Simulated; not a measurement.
# Mn3Si: the effect of target pressure

Crystal: Mn3Si.

```
Mn Si
1.0
     0.00000    2.86100    2.86100
     2.86100    0.00000    2.86100
     2.86100    2.86100    0.00000
Mn Si
3 1
Direct
  0.75000 0.75000 0.75000
  0.25000 0.25000 0.25000
  0.50000 0.50000 0.50000
  0.00000 0.00000 0.00000
```

Alike in all runs:

| Property | Result |
| --- | --- |
| Program | unnamed code |
| Task | relaxation of cell and atoms |
| Functional | PBEsol |
| Potentials or basis | built-in PAW |
| Cutoff | 420 eV (not typed: the program's choice for these potentials) |
| k mesh | 8 × 8 × 8 |
| Occupations | fermi-dirac, width 0.05 eV |
| Spin | collinear spin, ferromagnetic start |
| Starting moments | [4.0, 4.0, 4.0, 0.0] μB |

Each run relaxes the cell or the atoms first.

Question: One run gave: relaxed volume 10.00 Å³/atom; moment 1.44 μB. Which target pressure did it use?
A. 20 GPa
B. 0 GPa
C. 2 GPa
D. 5 GPa
E. 30 GPa

Answer: A.

| target pressure | relaxed volume (Å³/atom) | moment (μB) |
| --- | --- | --- |
| 0 GPa | 10.77 | 1.08 |
| 2 GPa | 10.67 | 1.10 |
| 5 GPa | 10.54 | 1.16 |
| 10 GPa | 10.33 | 1.27 |
| 20 GPa | 10.00 | 1.44 |
| 30 GPa | 9.71 | 1.54 |

Caveats: the plane-wave basis is chosen anew once the cell has moved, so the energies of steps on either side of that aren't comparable; the PAW data sets come from PBE, with cores solved anew for the run's functional, which leaves a small shift of forces and pressure; the starting moments weren't kept; the volume moved by over 15 % (some runs).

Time and hardware: 6 timed runs behind this (PBEsol cell relaxation; inputs of 4 atoms) took 20 to 25 s of wall time each (median 23 s), on 2 threads of AMD EPYC 7R43 (Zen 3). Launch command: `dft run input.yaml --threads 2 --pin off --max-ram 5632MiB --backend cpu --events-out ev --progress --plain --runs-dir out`. The hosts were shared, so the times are rough. The program was a development build.
